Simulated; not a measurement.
**AlPt under changes of volume**

One of the cells (14.774 Å³/atom); the others are scaled copies at fixed shape and fractional positions:

```
CELL_PARAMETERS angstrom
3.09155 0.00000 0.00000
0.00000 3.09155 0.00000
0.00000 0.00000 3.09155
ATOMIC_POSITIONS crystal
Pt 0.50000 0.50000 0.50000
Al 0.00000 0.00000 0.00000
```

Measurements of this composition are mostly on another form, of space group No. 198.

| Item | Value |
| --- | --- |
| Program | unnamed code |
| Functional | r2SCAN |
| Potentials or basis | all-electron LAPW, scalar-relativistic |
| Cutoff | 229 eV (chosen from the basis error) |
| Basis error allowed | 0.001 eV/atom |
| k mesh | 9 × 9 × 9 |
| Occupations | fermi-dirac, width 0.05 eV |
| Spin | no spin polarisation |

```tsv
volume (Å³/atom)	energy over the lowest point (meV/atom)	pressure (GPa)
13.888	13.34	8.4
14.183	?	?
14.478	0.00	-0.8
14.774	5.11	-4.6
15.069	16.94	-8.1
15.365	34.74	-11.1
15.660	57.86	-13.8
```

Problem. What does the run at 14.183 Å³/atom give?

Solution. Energy over the lowest point 2.44 meV/atom; pressure 3.5 GPa.

Worked out: A Birch-Murnaghan fit of order 3 (a polynomial in V^(-2/3)) to the other rows has its minimum at 14.42 Å³/atom with B0 = V·E''(V) = 204 GPa and B' = 4.7. It gives 2.44 meV/atom at 14.183 Å³/atom, against the run's 2.44, and -dE/dV = 3.5 GPa, against 3.5.

Energies are extrapolated to zero smearing.

Cost: 7 timed runs behind this (r2SCAN single point; inputs of 2 atoms) needed 11 to 15 s of wall time each (median 13 s), on one thread of Arm Neoverse V2. Launch command: `dft run input.yaml --threads 1 --pin off --max-ram 3072MiB --backend cpu --events-out ev --progress --plain --runs-dir out`. The hosts were shared, so the times are rough. The program was a development build.
